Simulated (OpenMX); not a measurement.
# TiCo (Pm-3m) in OpenMX: reference runs

How does TiCo come out in PBE? The cell is run as given and disturbed.

Program: OpenMX 3.8.5. These are calculated values, not measurements. Logs are shortened: lines on timing, memory, paths and dates and some standing lists are left out, and cuts for length are marked.

### 1 The structure

It takes space group Pm-3m (No. 221, cubic). Conventional cell: a = 2.986 Å, b = 2.986 Å, c = 2.986 Å, α = 90.00°, β = 90.00°, γ = 90.00°. Co (site symmetry m-3m) has 8 Ti at 2.59 Å as nearest neighbours. Ti (site symmetry m-3m) is surrounded by 8 Co at 2.59 Å.

The cell comes from a database or a generator and needn't be the stable form of this composition.

### 2 Single point, PBE, collinear spin, ferromagnetic start

Contents of TiCo.dat:

```
System.CurrrentDirectory             ./
System.Name                          TiCo
DATA.PATH                            ./DFT_DATA13
level.of.stdout                      1
level.of.fileout                     1
Species.Number                       2
<Definition.of.Atomic.Species
  Co  Co6.0H-s3p2d2          Co_PBE13H
  Ti  Ti7.0-s3p2d2           Ti_PBE13
Definition.of.Atomic.Species>

Atoms.Number                         2
Atoms.SpeciesAndCoordinates.Unit     FRAC
<Atoms.SpeciesAndCoordinates
    1  Co    0.5000000000    0.5000000000    0.5000000000   9.500  7.500
    2  Ti    0.0000000000    0.0000000000    0.0000000000   6.500  5.500
Atoms.SpeciesAndCoordinates>

Atoms.UnitVectors.Unit               Ang
<Atoms.UnitVectors
     2.9861109900    0.0000000000    0.0000000000
     0.0000000000    2.9861109900    0.0000000000
     0.0000000000    0.0000000000    2.9861109900
Atoms.UnitVectors>

scf.XcType                           GGA-PBE
scf.SpinPolarization                 on
scf.ElectronicTemperature            580.226
scf.energycutoff                     500.0
scf.maxIter                          160
scf.EigenvalueSolver                 band
scf.Kgrid                            9 9 9
scf.Mixing.Type                      rmm-diisk
scf.Init.Mixing.Weight               0.01
scf.Min.Mixing.Weight                0.001
scf.Max.Mixing.Weight                0.2
scf.Mixing.History                   40
scf.Mixing.StartPulay                15
scf.criterion                        1.0e-8
scf.stress.tensor                    on
MD.Type                              nomd
```

Potentials or basis: OpenMX 2013 PBE set, Co6.0H-s3p2d2, Ti7.0-s3p2d2, grid cutoff 500 Ry.

Run with:

```bash
openmx TiCo.dat -nt 1 > TiCo.std
```

TiCo.out:

```text
Required cutoff energy (Ryd) for 3D-grids = 500.0000
      Used cutoff energy (Ryd) for 3D-grids = 495.9183, 495.9183, 495.9183
  Num. of grids of a-, b-, and c-axes = 40, 40, 40

  Num.Grid1.    40
  Num.Grid2.    40
  Num.Grid3.    40

  Cell_Volume =    179.686043025644 (Bohr^3)
  GridVol     =      0.002807594422 (Bohr^3)
  Cell vectors (bohr) of the grid cell (gtv)
    gtv_a =  0.141073288565,  0.000000000000,  0.000000000000
    gtv_b =  0.000000000000,  0.141073288565,  0.000000000000
    gtv_c =  0.000000000000,  0.000000000000,  0.141073288565
    |gtv_a| =  0.141073288565
    |gtv_b| =  0.141073288565
    |gtv_c| =  0.141073288565

***********************************************************

***********************************************************
                  SCF history at MD= 1
***********************************************************

   SCF=   1  NormRD=  1.000000000000  Uele= -36.844040845246
   SCF=   2  NormRD= 11.923897530362  Uele= -36.972109373143
   SCF=   3  NormRD= 11.735207236573  Uele= -36.982666987426
   SCF=   4  NormRD=  6.902252396101  Uele= -37.338088736331
   SCF=   5  NormRD=  5.490604901898  Uele= -37.669752323181
   SCF=   6  NormRD=  4.841220677096  Uele= -38.087816523032
   SCF=   7  NormRD=  3.922876170300  Uele= -38.185258392275
   SCF=   8  NormRD=  4.334412027479  Uele= -38.659682347883
   SCF=   9  NormRD=  2.783660513737  Uele= -38.443880224215
   SCF=  10  NormRD=  2.535587135299  Uele= -38.582704651309
[... 15 lines left out ...]
   SCF=  26  NormRD=  0.004742099735  Uele= -38.649088629945
   SCF=  27  NormRD=  0.001906262224  Uele= -38.649290646111
   SCF=  28  NormRD=  0.000286649902  Uele= -38.649359919161
   SCF=  29  NormRD=  0.000068872064  Uele= -38.649369755906
   SCF=  30  NormRD=  0.000015075310  Uele= -38.649372131172
   SCF=  31  NormRD=  0.000004510859  Uele= -38.649372612121
   SCF=  32  NormRD=  0.000001227512  Uele= -38.649372765448
   SCF=  33  NormRD=  0.000000292644  Uele= -38.649372809021
   SCF=  34  NormRD=  0.000000026948  Uele= -38.649372821073
   SCF=  35  NormRD=  0.000000009683  Uele= -38.649372822578

***********************************************************
        Total energy (Hartree) at MD = 1
***********************************************************

  Uele.        -38.649372822578

  Ukin.        101.927696664568
  UH0.       -2538.416369406409
  UH1.           0.023573839486
  Una.         -91.211453333739
  Unl.         -17.574440529008
  Uxc0.        -13.391335770362
  Uxc1.        -12.508992132147
  Ucore.      2365.274388459675
  Uhub.          0.000000000000
  Ucs.           0.000000000000
  Uzs.           0.000000000000
  Uzo.           0.000000000000
  Uef.           0.000000000000
  UvdW           0.000000000000
  Utot.       -205.876932207935

  Note:
[... 19 lines left out ...]
  (see also PRB 72, 045121(2005) for the energy contributions)

  Chemical potential (Hartree)      -0.207349685101

***********************************************************
           Eigenvalues (Hartree) of SCF KS-eq.
***********************************************************

   Chemical Potential (Hatree) =  -0.20734968510126
   Number of States            =  29.00000000000007
   Eigenvalues
              Up-spin           Down-spin

   kloop=0
   k1=  -0.44444 k2=  -0.44445 k3=  -0.44444

    1   -3.72412916926118  -3.67926112706922
    2   -2.37928080345610  -2.33538878208205
    3   -2.37924715603476  -2.33535205382290
    4   -2.37924712354308  -2.33535205091859
    5   -2.30338095825755  -2.30488819671962
    6   -1.43723995447383  -1.43895473467964
[... 14 lines left out ...]
   21    0.09722270383938   0.09976857430977
   22    0.09722512989590   0.09977095540611
   [... 16 higher levels ...]

   kloop=1
   k1=  -0.44444 k2=  -0.44445 k3=  -0.33333

    1   -3.72454416138459  -3.67967654285029
    2   -2.37884860150245  -2.33496446685989
    3   -2.37881050212244  -2.33491655375725
    4   -2.37833829217617  -2.33443043310598
    5   -2.30353486966694  -2.30503755014516
    6   -1.43743772508180  -1.43915175730613
[... 14 lines left out ...]
   21    0.08189937653916   0.09089491797433
   22    0.13111370634631   0.13377091909166
   [... 16 higher levels ...]

   [... 362 further k-points ...]

   kloop=364
   k1=   0.00000 k2=  -0.00000 k3=   0.00000

    1   -3.72444699559322  -3.67959103760834
    2   -2.37415715427906  -2.33022709623009
    3   -2.37415713456533  -2.33022708752501
    4   -2.37415711191949  -2.33022708323295
    5   -2.30665079469965  -2.30818393525811
    6   -1.42853782309410  -1.43016265781443
[... 14 lines left out ...]
   21    0.13586618496701   0.13931029995722
   22    0.13586618647281   0.13931030152825
   [... 16 higher levels ...]

***********************************************************
                   Mulliken populations
***********************************************************

  Total spin moment (muB)   0.858815297

                    Up spin      Down spin     Sum           Diff
      1   Co      9.133972363  8.114451095  17.248423457   1.019521268
      2   Ti      5.795435286  5.956141257  11.751576543  -0.160705971

 Sum of MulP: up   =    14.92941 down          =    14.07059
              total=    29.00000 ideal(neutral)=    29.00000

  Decomposed Mulliken populations

    1   Co          Up spin      Down spin     Sum           Diff
            multiple
  s           0    0.998132807  0.997713634   1.995846441   0.000419172
   sum over m      0.998132807  0.997713634   1.995846441   0.000419172
  s           1    0.383774046  0.343308454   0.727082501   0.040465592
   sum over m      0.383774046  0.343308454   0.727082501   0.040465592
  s           2    0.009866189  0.004942797   0.014808985   0.004923392
   sum over m      0.009866189  0.004942797   0.014808985   0.004923392
   sum over m+mul  1.391773041  1.345964885   2.737737927   0.045808156
  px          0    0.996664417  0.997924508   1.994588925  -0.001260090
  py          0    0.996664413  0.997924500   1.994588914  -0.001260087
  pz          0    0.996664412  0.997924499   1.994588911  -0.001260087
   sum over m      2.989993242  2.993773507   5.983766749  -0.003780265
  px          1    0.120656512  0.116130286   0.236786798   0.004526226
  py          1    0.120657225  0.116130835   0.236788060   0.004526390
  pz          1    0.120657155  0.116130771   0.236787926   0.004526385
   sum over m      0.361970893  0.348391891   0.710362784   0.013579001
   sum over m+mul  3.351964135  3.342165398   6.694129533   0.009798736
  d3z^2-r^2   0    0.870698095  0.472851367   1.343549462   0.397846728
  dx^2-y^2    0    0.870698021  0.472851550   1.343549571   0.397846471
  dxy         0    0.871390976  0.820468261   1.691859237   0.050922714
  dxz         0    0.871390955  0.820468224   1.691859179   0.050922730
  dyz         0    0.871390973  0.820468223   1.691859196   0.050922750
   sum over m      4.355569020  3.407107626   7.762676646   0.948461394
  d3z^2-r^2   1    0.009603180  0.002426816   0.012029995   0.007176364
  dx^2-y^2    1    0.009603189  0.002426841   0.012030030   0.007176348
  dxy         1    0.005153263  0.004786505   0.009939768   0.000366759
  dxz         1    0.005153276  0.004786517   0.009939794   0.000366759
  dyz         1    0.005153258  0.004786506   0.009939764   0.000366751
   sum over m      0.034666166  0.019213185   0.053879352   0.015452981
   sum over m+mul  4.390235187  3.426320811   7.816555998   0.963914376

    2   Ti          Up spin      Down spin     Sum           Diff
            multiple
  s           0    0.991465511  0.991700537   1.983166048  -0.000235026
   sum over m      0.991465511  0.991700537   1.983166048  -0.000235026
  s           1    0.309856801  0.325991875   0.635848676  -0.016135074
   sum over m      0.309856801  0.325991875   0.635848676  -0.016135074
  s           2    0.008908364  0.009840821   0.018749185  -0.000932457
   sum over m      0.008908364  0.009840821   0.018749185  -0.000932457
   sum over m+mul  1.310230676  1.327533233   2.637763909  -0.017302557
  px          0    0.980251404  0.980884979   1.961136383  -0.000633575
  py          0    0.980251479  0.980885052   1.961136531  -0.000633574
  pz          0    0.980251468  0.980885042   1.961136510  -0.000633574
   sum over m      2.940754351  2.942655073   5.883409424  -0.001900722
  px          1    0.095565854  0.116289483   0.211855337  -0.020723629
  py          1    0.095566212  0.116289953   0.211856165  -0.020723740
  pz          1    0.095566149  0.116289908   0.211856057  -0.020723759
   sum over m      0.286698216  0.348869344   0.635567559  -0.062171128
   sum over m+mul  3.227452566  3.291524417   6.518976983  -0.064071850
  d3z^2-r^2   0    0.215238499  0.256163461   0.471401960  -0.040924962
  dx^2-y^2    0    0.215238492  0.256163484   0.471401976  -0.040924993
  dxy         0    0.294033698  0.291152439   0.585186137   0.002881259
  dxz         0    0.294033692  0.291152422   0.585186114   0.002881271
  dyz         0    0.294034373  0.291152627   0.585187000   0.002881746
   sum over m      1.312578754  1.385784432   2.698363187  -0.073205678
  d3z^2-r^2   1   -0.006695258 -0.007514391  -0.014209648   0.000819133
  dx^2-y^2    1   -0.006695277 -0.007514415  -0.014209692   0.000819138
  dxy         1   -0.013812027 -0.011223978  -0.025036005  -0.002588048
  dxz         1   -0.013812028 -0.011223979  -0.025036007  -0.002588050
  dyz         1   -0.013812121 -0.011224063  -0.025036184  -0.002588058
   sum over m     -0.054826711 -0.048700825  -0.103527537  -0.006125886
   sum over m+mul  1.257752043  1.337083607   2.594835650  -0.079331564

***********************************************************
       xyz-coordinates (Ang) and forces (Hartree/Bohr)
***********************************************************

<coordinates.forces
  2
    1    Co     1.49306   1.49306   1.49306   0.000000000180  0.000000000000 -0.000000000000
    2    Ti     0.00000   0.00000   0.00000  -0.000000000181  0.000000000000  0.000000000000
coordinates.forces>

***********************************************************
       Fractional coordinates of the final structure
***********************************************************

     1     Co     0.50000000000000   0.50000000000000   0.50000000000000
     2     Ti     0.00000000000000   0.00000000000000   0.00000000000000
```

Wall time 7.4 min (1 thread of AMD EPYC 7R43 (Zen 3), shared host); peak memory 0.99 GiB.

What came out:

```
Free energy            : -5602.2130 eV
Pressure               : 2.1 GPa
Band gap on the k mesh : none (metal or under the smearing width)
Net moment             : 0.86 μB per cell
Site moments           : Co +1.02; Ti -0.16 μB
Mulliken charges       : Co -0.25; Ti +0.25 e
```

Levels at points of the mesh, in eV from the Fermi level:
Spin up:
```
           k point  band 11  band 12  band 13  band 14  band 15  band 16  band 17  band 18  band 19  band 20
(0.00, 0.00, 0.00)    -4.26    -1.94    -1.94    -1.94     0.45     0.45     2.63     2.63     2.63     9.34
```
Spin down:
```tsv
k point	band 10	band 11	band 12	band 13	band 14	band 15	band 16	band 17	band 18	band 19
(0.00, 0.00, 0.00)	-3.56	-3.56	-1.32	-1.32	-1.32	1.03	1.03	2.71	2.71	2.71
```

Caveat: Mulliken charges move with the basis; the basis of atomic orbitals isn't converged, which shifts pressures, moduli and gaps.

(Part 1 of 2 ends here.)
